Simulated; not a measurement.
# WO3 (database structure): how the settings move a relaxation

Question: which choices in the input matter for WO3 (database structure)?

Program: an electronic-structure code. Level of theory: reference: DFT r2SCAN, plane waves, PAW, scalar-relativistic, no spin polarisation. These are calculated values, not measurements.

1 further run of the same task is left out (it didn't finish).

**1. The starting structure**

It takes space group P4/nmm (No. 129, tetragonal). Conventional cell: a = 5.558 Å, b = 5.558 Å, c = 3.745 Å, α = 90.00°, β = 90.00°, γ = 90.00°. Around O (site symmetry 4mm) lie 2 W at 1.68 to 2.06 Å. W (site symmetry 4mm) is surrounded by 6 O at 1.68 to 2.06 Å. O (site symmetry 2/m) is surrounded by 2 W at 1.98 Å.

As a file:

```
CELL_PARAMETERS angstrom
5.55800 0.00000 0.00000
0.00000 5.55800 0.00000
0.00000 0.00000 3.74500
ATOMIC_POSITIONS crystal
O 0.25000 0.25000 0.47800
O 0.75000 0.75000 0.52200
W 0.25000 0.25000 0.92710
W 0.75000 0.75000 0.07290
O 0.00000 0.00000 0.00000
O 0.50000 0.00000 0.00000
O 0.50000 0.50000 0.00000
O 0.00000 0.50000 0.00000
```

**2. Reference**

input.yaml reads:

```yaml
crystal:
  lattice:
    - [5.558, 0.0, 0.0]
    - [0.0, 5.558, 0.0]
    - [0.0, 0.0, 3.745]
  atoms:
    - { symbol: O, position: [0.25, 0.25, 0.478] }
    - { symbol: O, position: [0.75, 0.75, 0.522] }
    - { symbol: W, position: [0.25, 0.25, 0.9271] }
    - { symbol: W, position: [0.75, 0.75, 0.0729] }
    - { symbol: O, position: [0.0, 0.0, 0.0] }
    - { symbol: O, position: [0.5, 0.0, 0.0] }
    - { symbol: O, position: [0.5, 0.5, 0.0] }
    - { symbol: O, position: [0.0, 0.5, 0.0] }
  symmetry: { tolerance: 0.0003 }
kpoints:
  mp_grid: { grid: [3, 3, 5], shift: [0, 0, 0] }
magnetization:
  spin_polarized: false
scf:
  occupations: { method: tetrahedron }
hamiltonian:
  pseudopotentials: { kind: paw }
  xc: r2scan
basis:
  ecutwfc: 500
output:
  forces: true
  stress: true
  eigenvalues: true
  write_density: true
  write_potential: true
  elf: true
  volumetric_format: npy
relax:
  max_steps: 40
  cell: {}
```

On the command line:

```
$ dft run input.yaml --threads 1 --pin off --max-ram 2560MiB --backend cpu --events-out ev --progress --plain --runs-dir out
```

**3. Variant: mixing.algorithm msr1, mixing.beta 0.9, mixing.ndim 2, xc pbe**

input.yaml, as its differences from that of step 2:

```diff
@@ -21,5 +21,6 @@
   occupations: { method: tetrahedron }
+  mixing: { algorithm: msr1, beta: 0.9, ndim: 2 }
 hamiltonian:
   pseudopotentials: { kind: paw }
-  xc: r2scan
+  xc: pbe
 basis:
@@ -30,6 +31,2 @@
   eigenvalues: true
-  write_density: true
-  write_potential: true
-  elf: true
-  volumetric_format: npy
 relax:
```

**4. Variant: n_extra_bands 16**

input.yaml, as its differences from that of step 2:

```diff
@@ -21,2 +21,3 @@
   occupations: { method: tetrahedron }
+  n_extra_bands: 16
 hamiltonian:
@@ -30,6 +31,2 @@
   eigenvalues: true
-  write_density: true
-  write_potential: true
-  elf: true
-  volumetric_format: npy
 relax:
```

**5. Variant: eigensolver.kind davidson**

input.yaml, as its differences from that of step 2:

```diff
@@ -21,2 +21,3 @@
   occupations: { method: tetrahedron }
+  eigensolver: { kind: davidson }
 hamiltonian:
@@ -30,6 +31,2 @@
   eigenvalues: true
-  write_density: true
-  write_potential: true
-  elf: true
-  volumetric_format: npy
 relax:
```

Q: Predict the outcome of this session. Wanted: for each run, ending; energy change; pressure; gap; force.

**Answer**, as computed:

| run | ending | energy change | pressure (GPa) | gap (eV) | force (eV/Å) | cycles | time |
| --- | --- | --- | --- | --- | --- | --- | --- |
| reference | converged | 0 | 0.0 | 0.92 | 0.00 | 75 | 79 s |
| 1: mixing.algorithm msr1, mixing.beta 0.9, mixing.ndim 2, xc pbe | converged | not comparable | 0.0 | 0.59 | 0.00 | 145 | 54 s |
| 2: n_extra_bands 16 | converged | 0.0 meV/atom | 0.0 | 0.92 | 0.00 | 74 | 81 s |
| 3: eigensolver.kind davidson | converged | 0.0 meV/atom | 0.0 | 0.92 | 0.00 | 77 | 98 s |

Times don't compare one to one where runs were asked for different outputs or read a saved state (see the inputs); cycles may leave out searches for a lower state.

What this shows: Of the converged runs whose energies compare with the reference's, none moves it noticeably. The gap spans 0.59 to 0.92 eV over the reference and the converged variants. The gap of the reference lacks spin-orbit coupling, though the cell holds W.

Caveats on the reference run: spin-orbit coupling, which can shrink the gap with elements this heavy, is left out.

These are semilocal Kohn-Sham gaps, which aren't the measured quantity. Such gaps usually fall short of the measured ones.

Cost: 5 timed runs behind this (inputs of 8 atoms; 1 unconverged or failed) lasted 54 s to 11 min of wall time each (median 81 s), on one thread of Arm Neoverse V1. The hosts were shared, and the program was a development build.
